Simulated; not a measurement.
A relaxation computed with an electronic-structure code, from input to last step.

```yaml
crystal:
  lattice:
    - [-3.287, 3.287, 2.0343]
    - [3.287, -3.287, 2.0343]
    - [3.287, 3.287, -2.0343]
  atoms:
    - { symbol: Sc, position: [0.0, 0.0, 0.0] }
    - { symbol: Ag, position: [0.6, 0.2, 0.8] }
    - { symbol: Ag, position: [0.8, 0.6, 0.4] }
    - { symbol: Ag, position: [0.4, 0.8, 0.2] }
    - { symbol: Ag, position: [0.2, 0.4, 0.6] }
basis:
  ecutwfc: 420
kpoints:
  mp_grid: { grid: [10, 10, 10] }
hamiltonian:
  xc: pbesol
scf:
  occupations: { method: gaussian, width: 0.1 }
output:
  forces: true
  stress: true
  eigenvalues: true
relax:
  adjacent_minimum: "off"
  f_tol: 0.005
  max_steps: 80
  cell: { stress_tol: 0.05 }
```

```bash
dft run input.yaml --threads 1 --pin off --max-ram 2560MiB --backend cpu --events-out ev --progress --plain --runs-dir out
```

The calculation used DFT PBEsol, scalar-relativistic, plane waves, PAW.

Of 5 frames 5 are shown, positions in Å and forces in eV/Å; the SCF threshold varies from step to step. Steps run on the plane waves of an earlier cell, with a Pulay correction in the pressure. The basis is chosen afresh for the last frame, the zero of the energies, and at times for earlier ones too; energy and pressure can step there, also at an unchanged geometry. Where two frames share a geometry here, they differ by under 2 meV/atom and 0.3 GPa. The mark taken_back stands on steps that the optimiser undid.

```xyz
5
Lattice="-3.2870 3.2870 2.0343 3.2870 -3.2870 2.0343 3.2870 3.2870 -2.0343" Properties=species:S:1:pos:R:3:forces:R:3 pbc="T T T" step=1 free_energy_over_end_meV_per_atom=3.27 pressure_GPa=-2.46
Sc    0.0000    0.0000    0.0000    0.0000    0.0000    0.0000
Ag    1.3148    3.9444    0.0000   -0.0387   -0.0216    0.0000
Ag    0.6574    1.9722    2.0343   -0.0216    0.0387    0.0000
Ag    1.9722   -0.6574    2.0343    0.0387    0.0216    0.0000
Ag    2.6296    1.3148    0.0000    0.0216   -0.0387    0.0000
5
Lattice="-3.2261 3.2261 1.9983 3.2261 -3.2261 1.9983 3.2261 3.2261 -1.9983" Properties=species:S:1:pos:R:3:forces:R:3 pbc="T T T" step=2 free_energy_over_end_meV_per_atom=6.28 pressure_GPa=3.94 taken_back
Sc    0.0000    0.0000    0.0000    0.0000    0.0000    0.0000
Ag    1.2827    3.8661    0.0000    0.0399    0.0234    0.0000
Ag    0.6400    1.9434    1.9983    0.0234   -0.0399    0.0000
Ag    1.9434   -0.6400    1.9983   -0.0399   -0.0234    0.0000
Ag    2.5861    1.2827    0.0000   -0.0234    0.0399    0.0000
5
Lattice="-3.2632 3.2632 2.0199 3.2632 -3.2632 2.0199 3.2632 3.2632 -2.0199" Properties=species:S:1:pos:R:3:forces:R:3 pbc="T T T" step=3 free_energy_over_end_meV_per_atom=-0.08 pressure_GPa=-0.18
Sc    0.0000    0.0000    0.0000    0.0000    0.0000    0.0000
Ag    1.3016    3.9134    0.0000   -0.0084   -0.0040    0.0000
Ag    0.6502    1.9616    2.0199   -0.0040    0.0084    0.0000
Ag    1.9616   -0.6502    2.0199    0.0084    0.0040    0.0000
Ag    2.6130    1.3016    0.0000    0.0040   -0.0084    0.0000
5
Lattice="-3.2616 3.2616 2.0188 3.2616 -3.2616 2.0188 3.2616 3.2616 -2.0188" Properties=species:S:1:pos:R:3:forces:R:3 pbc="T T T" step=4 free_energy_over_end_meV_per_atom=-0.10 pressure_GPa=0.00
Sc    0.0000    0.0000    0.0000    0.0000    0.0000    0.0000
Ag    1.3000    3.9109    0.0000    0.0013    0.0002    0.0000
Ag    0.6494    1.9616    2.0188    0.0002   -0.0013    0.0000
Ag    1.9616   -0.6494    2.0188   -0.0013   -0.0002    0.0000
Ag    2.6122    1.3000    0.0000   -0.0002    0.0013    0.0000
5
Lattice="-3.2616 3.2616 2.0188 3.2616 -3.2616 2.0188 3.2616 3.2616 -2.0188" Properties=species:S:1:pos:R:3:forces:R:3 pbc="T T T" step=5 free_energy_over_end_meV_per_atom=0.00 pressure_GPa=0.00
Sc    0.0000    0.0000    0.0000    0.0000    0.0000    0.0000
Ag    1.3000    3.9109    0.0000    0.0013    0.0003    0.0000
Ag    0.6494    1.9616    2.0188    0.0003   -0.0013    0.0000
Ag    1.9616   -0.6494    2.0188   -0.0013   -0.0003    0.0000
Ag    2.6122    1.3000    0.0000   -0.0003    0.0013    0.0000
```

The run took 3.3 min on 1 thread of Arm Neoverse V1 (shared host), peak memory 0.71 GiB.